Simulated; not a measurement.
## How far is PAW off for AlN?

```xyz
4
Lattice="3.1110 0.0000 0.0000 -1.5555 2.6942 0.0000 0.0000 0.0000 4.9780" Properties=species:S:1:pos:R:3 pbc="T T T"
Al    0.0000    1.7961    0.0000
Al    1.5555    0.8981    2.4890
N     0.0000    1.7961    1.9165
N     1.5555    0.8981    4.4055
```

Atom numbers follow the list: Al1, Al2, N3, N4.

The cell is COD entry 9008860, as deposited and not checked against the literature; nothing was relaxed.

Levels of theory: DFT, PBE, PAW with the program's default frozen-core files, scalar-relativistic; DFT, PBE, all-electron PAW with datasets made for the crystal, scalar-relativistic; DFT, PBE, all-electron LAPW, scalar-relativistic.

For PAW: a Γ-centred 11×11×6 k mesh, Fermi–Dirac smearing of 0.02 eV, cutoff 420 eV, no spin polarisation. The crystal-made all-electron datasets (AE datasets) take a cutoff of 360 eV at this cell. LAPW targets a basis error of 1 meV/atom. The runs share mesh, smearing and spin set-up. Plane-wave (PAW) pressures include the program's estimate of the Pulay term.

Stress and pressure are positive in compression.

Levels count from the top of the valence band.

| quantity | PAW | AE datasets | LAPW |
| --- | --- | --- | --- |
| pressure (GPa) | ? | 3.95 | 3.95 |
| stress xx (GPa) | ? | 4.56 | 4.57 |
| stress zz (GPa) | ? | 2.72 | 2.72 |
| force on Al1, z (eV/Å) | 0.180 | 0.181 | 0.181 |
| force on N3, z (eV/Å) | -0.180 | -0.181 | -0.181 |
| band gap (eV) | 4.154 | 4.161 | 4.161 |
| highest filled level at Γ (eV) | 0.000 | 0.000 | 0.000 |
| lowest empty level at Γ (eV) | 4.154 | 4.161 | 4.161 |
| highest filled level at L (eV) | -1.391 | -1.394 | -1.394 |
| lowest empty level at L (eV) | 5.278 | 5.272 | 5.272 |

Task: Give the missing entry: row "stress xx (GPa)", column "PAW".

Result: 4.67.

Task: What belongs in the row "pressure (GPa)", column "PAW"?

Result: 4.05.

Task: Give the missing entry: row "stress zz (GPa)", column "PAW".

Result: 2.80.

Cost: 3 timed runs behind this (inputs of 4 atoms) took 31 to 52 s of wall time each, on one thread of Intel Xeon Platinum 8259CL (Skylake/Cascade Lake), where recorded. Launch command of the longest: `dft run input.yaml --threads 1 --pin off --max-ram 4096MiB --backend cpu --events-out ev --progress --plain --runs-dir out`. Some hosts were shared, and the program was a development build.
